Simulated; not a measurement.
# PbO (P4/nmm): from the first guess to the electronic structure

Aim: bring PbO (P4/nmm) to zero pressure, then compute its bands, density of states and charges.

Computed with an electronic-structure code (DFT PBE, scalar-relativistic, plane waves, PAW, unless a step's input says otherwise).

1 further run of the same task is left out (it didn't finish).

### 1 The structure to begin with

The structure is tetragonal, space group P4/nmm (No. 129). The conventional cell has a = 3.991 Å, b = 3.991 Å, c = 5.029 Å, α = 90.00°, β = 90.00°, γ = 90.00°. Around Pb (site symmetry 4mm) lie 4 O at 2.32 Å. O (site symmetry -4m2) has 4 Pb at 2.32 Å as nearest neighbours.

Structure file:

```xyz
4
Lattice="3.9913 0.0000 0.0000 0.0000 3.9913 0.0000 0.0000 0.0000 5.0294" Properties=species:S:1:pos:R:3 pbc="T T T"
Pb    1.9956    0.0000    1.1910
Pb    0.0000    1.9956    3.8384
O     0.0000    0.0000    0.0000
O     1.9956    1.9956    0.0000
```

### 2 Relaxing cell and atoms

input.yaml

```yaml
crystal:
  lattice:
    - [3.9912969739, 0.0, 0.0]
    - [0.0, 3.9912969739, 0.0]
    - [0.0, 0.0, 5.0293664176]
  atoms:
    - { symbol: Pb, position: [0.5, 0.0, 0.2368] }
    - { symbol: Pb, position: [0.0, 0.5, 0.7632] }
    - { symbol: O, position: [0.0, 0.0, 0.0] }
    - { symbol: O, position: [0.5, 0.5, 0.0] }
basis:
  ecutwfc: 420
  ecutrho_ratio: 4
kpoints:
  mp_grid: { grid: [8, 8, 8] }
hamiltonian:
  xc: pbe
scf:
  occupations: { method: gaussian, width: 0.05 }
output:
  forces: true
  stress: true
  eigenvalues: true
relax:
  f_tol: 0.01
  max_steps: 60
  cell: { stress_tol: 0.04 }
```

Started as:

```
$ dft run input.yaml --threads 2 --pin off --max-ram 2662MiB --backend cpu --events-out ev --progress --plain --runs-dir out
```

After this run come: Relaxing cell and atoms once more, on the mesh of the new cell; A single point with the electronic structure.

What does the calculation give? Wanted: space group; conventional cell; volume; pressure; gap; Bader charges; highest ELF outside the cores.

As calculated:

| quantity | value |
| --- | --- |
| space group | P4/nmm (No. 129) |
| conventional cell | a = 4.057 Å, b = 4.057 Å, c = 5.597 Å, α = 90.00°, β = 90.00°, γ = 90.00° |
| volume | 23.029 Å³/atom |
| pressure | 0.00 GPa |
| gap | 1.80 eV on the path, indirect |
| Bader charges | Pb +1.17; O -1.17 e |
| highest ELF outside the cores | 0.83, about 0.6 Å from O |

**Reading.** Over the 2 runs shown the cell moved from 20.03 to 23.03 Å³/atom, a change of +15.0 %, where the pressure is zero within 0.01 GPa. The valence top lies between Γ and X and the conduction bottom at M, 1.80 eV higher: an indirect gap; the top 0.3 eV of the valence band is led by O 2p (68 % of the projected weight, then Pb 6s with 22 %), the lowest 1 eV of the conduction band by Pb 6p (71 % of the projected weight). It is the Kohn-Sham gap of a semilocal functional; such gaps usually fall short of measured ones. The Bader partition leaves Pb most positive, at +1.17 e. Measured lattice constant a of PbO: 5.6253 Å (300 K; powder; quoted in “X-ray spectroscopic study of amorphous and polycrystalline PbO films, α-PbO, and β-PbO for direct conversion imaging”, 2017, pmc:5640621). This calculation gives 4.057 Å (-27.9 %). So large a difference can come from the functional (as between layers that it hardly binds), but also from another choice of axes, another phase or a misread value. The calculation is for 0 K without zero-point motion. Against the measured lattice constant c of PbO, 5.0259 Å (300 K; powder; quoted in “X-ray spectroscopic study of amorphous and polycrystalline PbO films, α-PbO, and β-PbO for direct conversion imaging”, 2017, pmc:5640621), the calculated 5.597 Å is off by +11.4 %. Spin–orbit coupling is left out, though the cell holds Pb; in elements this heavy it can shift levels and gaps by tenths of an eV. No dispersion term is included, so distances between weakly bound layers or units are the least certain numbers.

**Sources of the measured values.**

Neutron diffraction at 300 K, quoted from earlier work, gives $a = 5.6253$ Å and $c = 5.0259$ Å [2]. These lengths describe a C-centred cell of doubled volume, so $a$ must be divided by $\sqrt{2}$ for the standard primitive cell. Thermal expansion makes the cell volume at 300 K slightly larger than that of a static calculation.

Reflectivity of melt-grown, lamellar single crystals gives a band gap of $1.8 \pm 0.1$ eV [1]. Oxygen K-edge X-ray emission and absorption at room temperature, with the band edges read from second derivatives, give $1.9 \pm 0.2$ eV for powder and $2.1 \pm 0.2$ eV for an evaporated polycrystalline film, mainly $\alpha$-PbO with a thin $\beta$-PbO seeding layer [2]. The three gaps agree within their uncertainties.

In the same film the conduction-band edge lies at a photon energy of 529.3 eV in the oxygen K-edge absorption spectrum [2]. This energy is measured from the O 1s core level and depends on the calibration, here against bismuth germanium oxide.

The undoped single crystals have a Seebeck coefficient of about $+2$ mV/K at 300 K in the dark, which the source takes as a sign of intrinsic p-type conduction [1]. This value depends on the carrier density of the sample.

Sources

[1] "Photo-Seebeck effect in tetragonal PbO single crystals" (2013, arXiv:1310.2492)
[2] "X-ray spectroscopic study of amorphous and polycrystalline PbO films, α-PbO, and β-PbO for direct conversion imaging" (2017, doi:10.1038/s41598-017-13703-7)

From “X-ray spectroscopic study of amorphous and polycrystalline PbO films, α-PbO, and β-PbO for direct conversion imaging”, 2017, pmc:5640621, for a powder of PbO at 300 K: lattice constant a 5.6253 Å; lattice constant c 5.0259 Å.

Wall time of the runs with 4 atoms in the input: PBE single point, 32 s; PBE cell relaxation (2 runs), 9.1 to 91 s each. They ran on 2 threads of Arm Neoverse V1. This isn't a like-for-like benchmark. The hosts were shared, and the program was a development build.
